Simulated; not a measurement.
The elements of this relaxed crystal are hidden behind letters.

```
lattice vectors (Å)
   4.8987    0.0000    0.0000
  -2.4493    4.2424    0.0000
   0.0000    0.0000    6.1598
fractional positions
X 0.0000 0.0000 0.0000
X 0.0000 0.0000 0.5000
X 0.3333 0.6667 0.7500
X 0.6667 0.3333 0.2500
Z 0.3333 0.6667 0.2500
Z 0.6667 0.3333 0.7500
```

Level of theory: DFT PBE, scalar-relativistic, plane waves, PAW. Plane waves to 420 eV, a 12×12×6 mesh through Γ for the 6-atom cell and 0.10 eV Gaussian smearing; no spin polarisation.

| Quantity | Value |
| --- | --- |
| Space group | P6_3/mmc (No. 194) |
| Conventional cell | a = 4.899 Å, c = 6.160 Å |
| Volume per atom | 21.34 Å³ |
| Density | 3.03 g/cm³ |
| Energy over the elements | −0.35 eV/atom |
| Gap on the 12×12×6 mesh of the 6-atom cell | 0 eV (a metal) |

Energies are uncorrected and count from the elements' standard states at the same level.

**Question.** X is a d-block element of period 4 and Z is a p-block element of period 3. Which elements are they?

**Answer.** X = Sc, Z = Al, so the formula is Sc2Al, here in the Ni2In type. Density times volume gives a mean mass of 3.03 × 21.34/1.6605 = 38.9 u per atom, and this set has 39.0 u. Among the elements that the hints allow, noble gases aside, only these give it. Sc on a site of symmetry -3m is surrounded by 8 Sc at 3.08–3.22 Å and 6 Al at 3.22 Å; Sc on a site of symmetry -6m2 is surrounded by 3 Al at 2.83 Å, 2 Al at 3.08 Å and 6 Sc at 3.22 Å; Al is surrounded by 3 Sc at 2.83 Å and 8 Sc at 3.08–3.22 Å.

A later test with randomly moved atoms came back to the same energy, though modes that don't fit the test's cell weren't probed.

Wall-clock times with 6 atoms in the input, where recorded: PBE single point (2 runs), 4.2 to 15 s each; PBE cell relaxation, 48 s. They ran on one thread of Intel Xeon Platinum 8488C (Sapphire Rapids). Launch command: `dft run input.yaml --threads 1 --pin off --max-ram 2560MiB --backend cpu --events-out ev --progress --plain --runs-dir out`. Each time covers all that its run computed. The hosts were shared, so the times are rough. The program was a development build.
